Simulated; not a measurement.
## Ta₅N₆: field gradients at two levels of theory

Cell: an entry of the Crystallography Open Database (COD) whose atoms were relaxed with PBE, the cell held.

Space group P6_3/mcm (No. 193); a = 5.1760, c = 10.3530 Å, γ = 120.00°.

| site | Wyckoff | site symmetry | x | y | z |
| --- | --- | --- | --- | --- | --- |
| Ta1 | 4d | 3.2 | 0.3333 | 0.6667 | 0.0000 |
| Ta5 | 6g | m2m | 0.3248 | 0.0000 | 0.2500 |
| N | 12k | ..m | 0.3377 | 0.0000 | 0.6215 |

One atom of each set is listed.

First run. All values are calculated (DFT, PBE, plane waves and PAW, scalar-relativistic, 420 eV cutoff, Γ-centred 8×8×4 k-points, Fermi–Dirac smearing 0.05 eV), not measured.

```json
{"site": "Ta1", "V_zz (10²¹ V/m²)": "-0.52", "η": "0.00"}
{"site": "Ta5", "V_zz (10²¹ V/m²)": "-9.40", "η": "0.16"}
{"site": "N", "V_zz (10²¹ V/m²)": "-0.72", "η": "0.99"}
```

Second run. The same atoms and settings, except that the functional is PBEsol.

Problem. What does the second run give?

Solution. 

```
site   V_zz     η  change of V_zz
 Ta1  -0.30  0.00           +0.22
 Ta5  -9.40  0.13            0.00
   N   0.73  0.96               –
```

The largest change of V_zz along a kept axis is on Ta1, from -0.52 to -0.30. On N the largest principal value lies along another axis in the second run, so the two V_zz can't be compared directly.

The run finds no gap above 0.1 eV (a metal, or nearly one), so the gradients can move by 10 % or more with the k-mesh. Without spin–orbit coupling the gradients at and beside Ta can be off by some per cent, at some sites by more.
For the first run: At this cell the PBE pressure is 7 GPa, so with PBE the cell would grow if it were relaxed. With these PAW files V_zz is typically within 2 to 3 % of all-electron values, but misses above 10 % occur on Ta.

Run times: of two timed runs behind this (inputs of 22 atoms), the shorter took 6.8 s of wall time and the longer 13 s, on 4 threads of AMD EPYC 9R45 (Zen 5). Launch command: `dft run input.yaml --threads 4 --pin off --max-ram 8192MiB --backend cpu --events-out ev --progress --plain --runs-dir out`. The hosts were shared, so the times are rough. The program was a development build.
